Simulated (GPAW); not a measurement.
# TmSb (Fm-3m) in GPAW: single point with PBE

Aim: the single point of TmSb with PBE.

Everything below comes from runs of GPAW 26.7.0. Logs are shortened: lines on timing, memory, paths and dates and some standing lists are left out, and cuts for length are marked. The log counts tension as positive stress, the text compression.

## Step 1: The crystal as given

The structure is cubic, space group Fm-3m (No. 225). The conventional cell has a = 6.105 Å, b = 6.105 Å, c = 6.105 Å, α = 90.00°, β = 90.00°, γ = 90.00°. Around Tm (site symmetry m-3m) lie 6 Sb at 3.05 Å. Sb (site symmetry m-3m) is surrounded by 6 Tm at 3.05 Å.

## Step 2: Single point, PBE, collinear spin, ferromagnetic start

Input file run.py:

```python
from ase.io import read
from gpaw import PW
from gpaw.dft import DFT

atoms = read('TmSb.cif')
atoms.set_initial_magnetic_moments([2.0, 0.0])

dft = DFT(atoms,
          mode=PW(800),
          xc='PBE',
          kpts={'size': (8, 8, 8), 'gamma': True},
          occupations={'name': 'fermi-dirac', 'width': 0.05},
          nbands=34,
          convergence={'density': 1e-05, 'energy': 1e-05},
          maxiter=150,
          txt='gpaw.txt')
print(f'Energy: {dft.calculate_energy():.6f} eV')
print('Forces (eV/A):')
print(dft.calculate_forces().round(4))
print('Stress (eV/A^3):', dft.calculate_stress().round(6))
print('Moments:', dft.magmoms()[1].round(3))
dft.write_gpw_file('gs.gpw')
```

Input file TmSb.cif:

```cif
data_TmSb
_cell_length_a 4.31716974
_cell_length_b 4.31716974
_cell_length_c 4.31716974
_cell_angle_alpha 60.00000000
_cell_angle_beta 60.00000000
_cell_angle_gamma 60.00000000
_space_group_name_H-M_alt 'P1'
_space_group_name_Hall 'P 1'
_space_group_IT_number 1
loop_
_space_group_symop_operation_xyz
'x,y,z'
loop_
_atom_site_label
_atom_site_type_symbol
_atom_site_symmetry_multiplicity
_atom_site_Wyckoff_symbol
_atom_site_fract_x
_atom_site_fract_y
_atom_site_fract_z
_atom_site_occupancy
Tm1 Tm 1 a 0.5000000000 0.5000000000 0.5000000000 1
Sb1 Sb 1 a 0.0000000000 0.0000000000 0.0000000000 1
```

Potentials or basis: GPAW PAW data sets (gpaw-data 1.2.1), pw.

On the command line:

```bash
OMP_NUM_THREADS=1 python run.py
```

gpaw.txt:

```text
Diagonalizing LCAO Hamiltonian
Converting LCAO to pw mode

                   Tm

       Sb

Atoms  # Å, Bohr magnetons
|   | symbol |        x |        y |        z |    initial magnetic moments |
|---|--------|----------|----------|----------|-----------------------------|
| 0 |     Tm | 4.317170 | 2.492519 | 1.762477 | ( 0.0000,  0.0000,  2.0000) |
| 1 |     Sb | 0.000000 | 0.000000 | 0.000000 | ( 0.0000,  0.0000,  0.0000) |

Unit cell  # Å
| periodic |        x |        y |        z |  lengths |    angles |
|----------|----------|----------|----------|----------|-----------|
|      yes | 4.317170 | 0.000000 | 0.000000 | 4.317170 | 60.000000 |
|      yes | 2.158585 | 3.738779 | 0.000000 | 4.317170 | 60.000000 |
|      yes | 2.158585 | 1.246260 | 3.524954 | 4.317170 | 60.000000 |

Number of symmetries: 48
Symmetry operations  # r_c * U_cc + t_c -> r_c
|    | kind |            matrix            |
|----|------|------------------------------|
|  0 |  σ   |  1, 0, 0,  1, 0,-1,  1,-1, 0 |
|  1 |  C2  |  1, 0, 0,  1,-1, 0,  1, 0,-1 |
|  2 |  E   |  1, 0, 0,  0, 1, 0,  0, 0, 1 |
|  3 |  σ   |  1, 0, 0,  0, 0, 1,  0, 1, 0 |
|  4 |  C4  |  1, 0,-1,  1, 0, 0,  1,-1, 0 |
|  5 |  S6  |  1, 0,-1,  1,-1, 0,  1, 0, 0 |
|  6 |  σ   |  1, 0,-1,  0, 1,-1,  0, 0,-1 |
|  7 |  C3  |  1, 0,-1,  0, 0,-1,  0, 1,-1 |
|  8 |  S6  |  1,-1, 0,  1, 0, 0,  1, 0,-1 |
|  9 |  C4  |  1,-1, 0,  1, 0,-1,  1, 0, 0 |
| 10 |  C3  |  1,-1, 0,  0,-1, 1,  0,-1, 0 |
| 11 |  σ   |  1,-1, 0,  0,-1, 0,  0,-1, 1 |
| 12 |  σ   |  0, 1, 0,  1, 0, 0,  0, 0, 1 |
| 13 |  C4  |  0, 1, 0,  0, 1,-1, -1, 1, 0 |
| 14 |  C3  |  0, 1, 0,  0, 0, 1,  1, 0, 0 |
| 15 |  S6  |  0, 1, 0, -1, 1, 0,  0, 1,-1 |
| 16 |  C2  |  0, 1,-1,  1, 0,-1,  0, 0,-1 |
| 17 |  σ   |  0, 1,-1,  0, 1, 0, -1, 1, 0 |
| 18 |  S4  |  0, 1,-1,  0, 0,-1,  1, 0,-1 |
| 19 |  C4  |  0, 1,-1, -1, 1, 0,  0, 1, 0 |
| 20 |  C3  |  0, 0, 1,  1, 0, 0,  0, 1, 0 |
| 21 |  σ   |  0, 0, 1,  0, 1, 0,  1, 0, 0 |
| 22 |  S6  |  0, 0, 1,  0,-1, 1, -1, 0, 1 |
| 23 |  C4  |  0, 0, 1, -1, 0, 1,  0,-1, 1 |
| 24 |  S4  |  0, 0,-1,  1, 0,-1,  0, 1,-1 |
| 25 |  C3  |  0, 0,-1,  0, 1,-1,  1, 0,-1 |
| 26 |  C2  |  0, 0,-1,  0,-1, 0, -1, 0, 0 |
| 27 |  S6  |  0, 0,-1, -1, 0, 0,  0,-1, 0 |
| 28 |  S4  |  0,-1, 1,  1,-1, 0,  0,-1, 0 |
| 29 |  C4  |  0,-1, 1,  0, 0, 1, -1, 0, 1 |
| 30 |  C2  |  0,-1, 1,  0,-1, 0,  1,-1, 0 |
| 31 |  σ   |  0,-1, 1, -1, 0, 1,  0, 0, 1 |
| 32 |  C3  |  0,-1, 0,  1,-1, 0,  0,-1, 1 |
| 33 |  S6  |  0,-1, 0,  0, 0,-1, -1, 0, 0 |
| 34 |  S4  |  0,-1, 0,  0,-1, 1,  1,-1, 0 |
| 35 |  C2  |  0,-1, 0, -1, 0, 0,  0, 0,-1 |
| 36 |  C2  | -1, 1, 0,  0, 1, 0,  0, 1,-1 |
| 37 |  S6  | -1, 1, 0,  0, 1,-1,  0, 1, 0 |
| 38 |  S4  | -1, 1, 0, -1, 0, 1, -1, 0, 0 |
| 39 |  C3  | -1, 1, 0, -1, 0, 0, -1, 0, 1 |
| 40 |  S6  | -1, 0, 1,  0, 0, 1,  0,-1, 1 |
| 41 |  C2  | -1, 0, 1,  0,-1, 1,  0, 0, 1 |
| 42 |  C3  | -1, 0, 1, -1, 1, 0, -1, 0, 0 |
| 43 |  S4  | -1, 0, 1, -1, 0, 0, -1, 1, 0 |
| 44 |  C2  | -1, 0, 0,  0, 0,-1,  0,-1, 0 |
| 45 |  i   | -1, 0, 0,  0,-1, 0,  0, 0,-1 |
| 46 |  σ   | -1, 0, 0, -1, 1, 0, -1, 0, 1 |
| 47 |  C2  | -1, 0, 0, -1, 0, 1, -1, 1, 0 |

BZ-sampling:
  Number of BZ points: 512
  Number of IBZ points: 29

  Monkhorst-Pack size: [8, 8, 8]
  Monkhorst-Pack shift: [0.0625, 0.0625, 0.0625]

K-points  # in reciprocal-cell coordinates
|     |                                coordinates |     weight |
|-----|--------------------------------------------|------------|
|   0 | (  0.00000000,   0.00000000,   0.00000000) | 0.00195312 |
|   1 | (  0.12500000,   0.12500000,   0.00000000) | 0.01171875 |
|   2 | (  0.12500000,   0.12500000,   0.12500000) | 0.01562500 |
|   3 | (  0.25000000,   0.12500000,   0.12500000) | 0.02343750 |
|   4 | (  0.25000000,   0.25000000,   0.00000000) | 0.01171875 |
|   5 | (  0.25000000,   0.25000000,   0.12500000) | 0.04687500 |
|   6 | (  0.25000000,   0.25000000,   0.25000000) | 0.01562500 |
|   7 | (  0.37500000,   0.25000000,  -0.37500000) | 0.04687500 |
|   8 | (  0.37500000,   0.25000000,   0.12500000) | 0.04687500 |
|   9 | (  0.37500000,   0.25000000,   0.25000000) | 0.04687500 |
| ... |                                            |            |
|  28 | (  0.50000000,   0.50000000,   0.50000000) | 0.00781250 |

Plane wave coefficients: 2954
Cutoff: 800.0 eV

Spin-components: 2 (collinear spins)
Bands:           34
Projectors:      14
Spin-degeneracy: 1
Datatype:        complex128

Density:
  Valence electrons: 38.0
  Components: 2
  Grid points: [30 30 30]
  Charge: 0.0  # |e|

Potential:
  Grid points: [30 30 30]

species:
  Tm:
    name:    Thulium
    Z:       69.0
    valence: 23
    core:    46
    charge:  0.0  # [|e|]
    compensation charges:
      type: gauss
      rc: 0.35  # [Å]
      lmax: 2
    cutoffs:
      filter: 1.17  # [Å]
      core: 1.68  # [Å]
    projectors
    | kind |    occ | energy [eV] | rcut [Å] |
    |------|--------|-------------|----------|
    |   5s |  2.000 |     -53.378 |    1.164 |
    |   6s |  2.000 |      -3.876 |    1.164 |
    |   5p |  6.000 |     -26.904 |    1.164 |
    |   6p |  0.000 |      -1.121 |    1.164 |
    |   5d |  0.000 |      -0.790 |    1.164 |
    |   4f | 13.000 |      -3.087 |    1.164 |
    |    d |        |      26.422 |    1.164 |
    |    f |        |      24.124 |    1.164 |

    Using partial waves for Tm as LCAO basis

  Sb:
    name:    Antimony
    Z:       51.0
    valence: 15
    core:    36
    charge:  0.0  # [|e|]
    compensation charges:
      type: gauss
      rc: 0.36  # [Å]
      lmax: 2
    cutoffs:
      filter: 2.23  # [Å]
      core: 2.23  # [Å]
    projectors
    | kind |    occ | energy [eV] | rcut [Å] |
    |------|--------|-------------|----------|
    |   5s |  2.000 |     -12.815 |    1.154 |
    |   5p |  3.000 |      -4.830 |    1.233 |
    |   4d | 10.000 |     -33.514 |    1.196 |
    |    s |        |      14.396 |    1.154 |
    |    p |        |      22.381 |    1.233 |
    |    d |        |      -6.303 |    1.196 |

    Using partial waves for Sb as LCAO basis

Reference energy: -545469.752895  # eV

eigensolver:
  PPCG
  Converge bands: occupied
  niter=2

density mixing:
  MSR1-Mixer
  Pratt-step length: 0.05
  Maximum mixing coefficient: 0.75
  Old densities: 10
  SVD Regularization: 0.005
  Good broyden scale: 1.0
  Trust region scale: 1.0
  Backstep threshold: 4.0
  History deletion threshold: 6.0
  Fourier metric: weight=20.0, sigma=0.015

occupation numbers:
  Fermi-Dirac:
    width: 0.0500  # eV

poisson solver:
  ecut: 6400.0  # eV

xc functional:
  name: PBE with 2 nearest neighbor stencil

convergence criteria:
- Maximum integral of absolute [dens]ity change: 1e-05 electrons / valence electron
- Maximum [total energy] change in last 3 cyles: 1e-05 eV / valence electron
- Maximum integral of absolute [eigenst]ate change: 4e-08 eV^2 / valence electron
maximum number of iterations: 150

SCF iterations
|iter     | |      energy | eigst |  dens |  magmom |
|---------|-|-------------|-------|-------|---------|
|iter:   1| |  -18.278118 | +0.36 |       |  +1.8286|
|iter:   2| |  -12.982838 | -1.40 | -0.83 |  +1.7544|
|iter:   3| |  -98.550161 | +0.16 | -0.88 |  +0.9051|
|iter:   4| |  -10.455179 | +0.29 | -0.19 |  +1.0850|
|iter:   5| |   -7.820091 | -1.20 | -0.84 |  +1.3133|
|iter:   6| |   -7.920970 | -2.24 | -1.28 |  +1.3802|
|iter:   7| |   -8.106068 | -1.90 | -1.39 |  +1.2076|
|iter:   8| |   -7.753431 | -2.23 | -1.23 |  +1.2689|
|iter:   9| |   -7.774589 | -3.53 | -1.96 |  +1.2844|
|iter:  10| |   -7.759798 | -3.80 | -1.93 |  +1.2661|
|iter:  11| |   -7.769336 | -3.94 | -1.95 |  +1.3092|
|iter:  12| |   -7.769129 | -3.83 | -2.25 |  +1.3367|
|iter:  13| |   -7.774071 | -3.69 | -1.97 |  +1.4079|
|iter:  14| |   -7.769107 | -3.85 | -2.16 |  +1.4296|
|iter:  15| |   -7.768391 | -4.72 | -2.17 |  +1.4575|
|iter:  16| |   -7.768745 | -5.81 | -2.83 |  +1.4676|
|iter:  17| |   -7.768834 | -6.95 | -3.55 |  +1.4716|
|iter:  18| |   -7.768838c| -7.99c| -4.13 |  +1.4732|
|iter:  19| |   -7.768827c| -8.69c| -4.43 |  +1.4738|
|iter:  20| |   -7.768829c| -7.70c| -5.10c|  +1.4738|
SCF steps: 20
Energy contributions relative to reference atoms: (reference = -545469.752895)

Energy contributions:
  Kinetic:         -49.519783
  Coulomb:          45.464163
  Zero:              0.884218
  External:          0.000000
  Xc:               -4.530363
  Entropy:          -0.134127
  Spinorbit:         0.000000
  ----------------------------
  Free energy:      -7.835893
  Extrapolated:     -7.768829

Forces  # eV/Ang
|        x |        y |        z |
|----------|----------|----------|
| -0.00000 | -0.00000 | -0.00000 |  # Tm   0
| -0.00000 |  0.00000 |  0.00000 |  # Sb   1

Stress tensor  # eV/Ang^3
|         x |         y |         z |
|-----------|-----------|-----------|
| -0.023228 |  0.000000 |  0.000000 |
|  0.000000 | -0.023228 |  0.000000 |
|  0.000000 |  0.000000 | -0.023228 |

Total magnetic moment: (0.000000, 0.000000, 1.473844)

Local magnetic moments
|        x |        y |        z |
|----------|----------|----------|
| 0.000000 | 0.000000 | 1.397089 |  # Tm   0
| 0.000000 | 0.000000 | 0.019483 |  # Sb   1

Writing to gs.gpw (mode='')

  __  _  _
 | _ |_)|_||  |
 |__||  | ||/\| - 26.7.0

Input parameters:
  mode=PW(ecut=800.0),
  convergence={'density': 1e-05, 'energy': 1e-05},
  kpts=MonkhorstPack(size=(8, 8, 8), gamma=True),
  maxiter=150,
  nbands=34,
  occupations=Occupations(name='fermi-dirac', width=0.05),
  xc=XC(name='PBE')
# Writing to gs.gpw (mode='')
```

It took 4 min on 1 thread of Arm Neoverse V2, shared host; peak memory 0.33 GiB.

Results:

```
Free energy            : -7.8359 eV
Pressure               : 3.7 GPa
Band gap on the k mesh : none (metal or under the smearing width)
Net moment             : 1.47 μB per cell
Site moments           : Tm +1.40; Sb +0.02 μB
```

Levels at points of the mesh, in eV from the Fermi level:
Spin up:
| k point | band 16 | band 17 | band 18 | band 19 | band 20 | band 21 | band 22 | band 23 | band 24 | band 25 |
| --- | --- | --- | --- | --- | --- | --- | --- | --- | --- | --- |
| (0.00, 0.00, 0.00) | -1.16 | -1.15 | 1.57 | 1.57 | 1.57 | 2.47 | 2.47 | 2.47 | 3.33 | 3.33 |
| (0.50, 0.50, 0.00) | -1.20 | -1.19 | -1.11 | 0.05 | 0.05 | 0.59 | 3.16 | 4.41 | 5.77 | 5.77 |
| (0.50, 0.50, 0.50) | -1.19 | -1.16 | -1.12 | -0.99 | -0.99 | 4.23 | 4.69 | 4.83 | 4.83 | 7.05 |
Spin down:
| k point | band 16 | band 17 | band 18 | band 19 | band 20 | band 21 | band 22 | band 23 |
| --- | --- | --- | --- | --- | --- | --- | --- | --- |
| (0.00, 0.00, 0.00) | -0.08 | -0.08 | 1.74 | 1.74 | 1.74 | 2.56 | 2.56 | 2.56 |
| (0.50, 0.50, 0.00) | -0.11 | -0.11 | -0.08 | 0.44 | 0.44 | 0.66 | 3.26 | 4.56 |
| (0.50, 0.50, 0.50) | -0.13 | -0.10 | -0.10 | -0.08 | -0.07 | 4.31 | 4.81 | 4.97 |

Caveat: one-centre terms of the f shell are cut off; the magnetic or orbital state may not be the lowest; spin-orbit coupling is left out, which moves the levels of the heavy elements; without U or exact exchange the f levels are misplaced, which can close gaps and shift moments and volumes.
